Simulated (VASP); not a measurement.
The system is MnAu2.

```
CELL_PARAMETERS angstrom
-1.68150 1.68150 4.29600
1.68150 -1.68150 4.29600
1.68150 1.68150 -4.29600
ATOMIC_POSITIONS crystal
Au 0.65000 0.65000 0.00000
Au 0.35000 0.35000 0.00000
Mn 0.00000 0.00000 0.00000
```

* Program: VASP 6.6.1
* Task: relaxation of cell and atoms
* Functional: LDA
* Potentials or basis: VASP PAW LDA potentials, release 64 (Au, Mn_pv)
* Cutoff: 600 eV
* k mesh: 8 × 8 × 8
* Occupations: fermi-dirac, width 0.05 eV
* Spin: collinear spin, ferromagnetic start
* Starting moments: [0.0, 0.0, 4.0] μB

At the start: pressure -4.1 GPa; volume 16.20 Å³/atom.

How do energy, volume and symmetry change on relaxing?

Over 12 steps the energy falls by 71.0 meV/atom and the volume is 15.48 Å³/atom (-4.4 %); space group I4/mmm (No. 139, to 0.05 Å); moment 3.81 μB per cell.

The path:
```csv
step,energy change (eV),largest force (eV/Å),pressure (GPa),volume (Å³)
1,0.0000,1.8722,-4.15,48.59
2,-0.1961,0.1493,2.73,45.67
3,-0.2044,0.1694,0.93,46.15
4,-0.2081,0.0308,-1.11,46.68
5,-0.2081,0.0447,-0.92,46.63
6,-0.2116,0.0142,-0.31,46.49
7,-0.2125,0.0628,0.19,46.37
8,-0.2126,0.0693,0.24,46.35
9,-0.2131,0.0070,-0.11,46.46
10,-0.2131,0.0011,-0.13,46.47
11,-0.2131,0.0127,0.10,46.40
12,-0.2131,0.0059,-0.01,46.43
```

Final structure:
```
Au Mn
1.0
    -1.65489    1.65489    4.23848
     1.65489   -1.65489    4.23848
     1.65489    1.65489   -4.23848
Au Mn
2 1
Cartesian
  0.0000 0.0000 5.6045
  0.0000 0.0000 2.8725
  0.0000 0.0000 0.0000
```

Timing: the LDA cell relaxation behind this (3 atoms in its input) took 17 min of wall time on one MPI rank of Intel Xeon Platinum 8559C (Emerald Rapids). The command was `mpirun -np 1 vasp_std > vasp.out`. The host was shared, so the time is rough.
